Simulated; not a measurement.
# One atom moved over a plane in MgTl

All numbers below come from DFT r2SCAN, scalar-relativistic, plane waves, PAW. The runs took a 500 eV cutoff, a Γ-centred 14×14×14 mesh and Gaussian smearing (0.15 eV). Spin–orbit coupling is left out, which can shift energies with elements as heavy as these. No spin polarisation. Energies are free energies at this smearing, counted from the undisturbed cell; pressure is positive in compression.

Reference structure (as given, not relaxed at this level; it stands at -0.2 GPa, and it needn't be the usual structure):

```
Mg Tl
1.0
     3.63500    0.00000    0.00000
     0.00000    3.63500    0.00000
     0.00000    0.00000    3.63500
Mg Tl
1 1
Direct
  0.00000 0.00000 0.00000
  0.50000 0.50000 0.50000
```

Atom 2 (Tl) is moved by p along (0.707, 0.707, 0.000) and q along (0.000, 0.000, 1.000) (Å), all else fixed. Points are written (p, q).

p was sampled at -0.450, -0.225, 0.000, 0.225, 0.450 and q at -0.450, -0.225, 0.000, 0.225, 0.450.

Task: Where on the computed points is the energy highest, and how high?

Result: At (-0.450, -0.450), (-0.450, 0.450), (0.450, -0.450), (0.450, 0.450): 0.49 eV/cell.

Task: Away from (0, 0), which computed point is lowest?

Result: (0.000, -0.225), (0.000, 0.225): 0.04 eV/cell.

The map, in eV/cell:

| p \ q | -0.450 | -0.225 | 0.000 | 0.225 | 0.450 |
| --- | --- | --- | --- | --- | --- |
| -0.450 | 0.49 | 0.27 | 0.20 | 0.27 | 0.49 |
| -0.225 | 0.24 | 0.10 | 0.05 | 0.10 | 0.24 |
| 0.000 | 0.17 | 0.04 | 0.00 | 0.04 | 0.17 |
| 0.225 | 0.24 | 0.10 | 0.05 | 0.10 | 0.24 |
| 0.450 | 0.49 | 0.27 | 0.20 | 0.27 | 0.49 |

Cost: 9 of the runs behind this (r2SCAN single point; inputs of 2 atoms) needed 18 s to 3.1 min of wall time each (median 88 s), on one thread of Arm Neoverse V1. Launch command: `dft run input.yaml --threads 1 --pin off --max-ram 2560MiB --backend cpu --events-out ev --progress --plain --runs-dir out`. The hosts were shared, and the program was a development build.
